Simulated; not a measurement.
How much do the gradients of K2SnH12N6 depend on the method?

Cell: a computed structure from the Materials Project (it need not be an observed phase).

Space group R-3:H (No. 148); a = 6.5414, c = 20.1162 Å, γ = 120.00°.

```csv
site,Wyckoff,site symmetry,x,y,z
K,6c,3.,0.0000,0.0000,0.1804
Sn,3a,-3.,0.0000,0.0000,0.0000
H4,18f,1,0.8493,0.1257,0.4089
H10,18f,1,0.2846,0.2492,0.7066
N,18f,1,0.6728,0.0669,0.4009
```

One atom of each set is listed; the run and its k-mesh use a cell of 21 atoms with edges of 7.70, 7.70, 7.70 Å.

First run. Method: Kohn–Sham DFT, PBE, plane waves and PAW, scalar-relativistic, 420 eV cutoff, Γ-centred 5×5×5 k-points, Fermi–Dirac smearing 0.02 eV.

```tsv
site	V_zz (10²¹ V/m²)	η
K	-1.05	0.00
Sn	1.15	0.00
H4	3.56	0.09
H10	3.61	0.08
N	-6.10	0.71
```

Second run. The same atoms and settings, except that the functional is r2SCAN and the cutoff is 500 eV.

Q: What does the second run give?

A: 

```
site   V_zz     η  change of V_zz
   K  -1.08  0.00           -0.03
  Sn   0.89  0.00           -0.26
  H4   3.52  0.10           -0.04
 H10   3.57  0.09           -0.04
   N  -6.39  0.71           -0.29
```

The largest change of V_zz is on N, from -6.10 to -6.39. In per cent, |V_zz| changes by +3 on K, -22 on Sn, -1 on H, +5 on N (all sites that start above 0.5). Isomer shifts (Sn against SnO₂, from the density at the nucleus and a line fitted to measured compounds for each functional; the lines scatter by about 0.1 mm/s, so smaller changes between functionals mean little): Sn 0.47 → 0.50 mm/s.

Without spin–orbit coupling (the program notes it for Sn) the gradients can shift by some per cent, and by up to a factor of two, as the program warns.
For the second run: The largest force is 0.4 eV/Å, so the atoms aren't at the calculated equilibrium and relaxing them would move these values. With these PAW files V_zz is typically within 2 to 3 % of all-electron values, but misses above 10 % occur on Sn.

Of two timed runs behind this (inputs of 21 atoms), the shorter took 30 s of wall time and the longer 65 s, on one thread of Arm Neoverse V1. Launch command: `dft run input.yaml --threads 1 --pin off --max-ram 2560MiB --backend cpu --events-out ev --progress --plain --runs-dir out`. The hosts were shared with other jobs. The program was a development build.
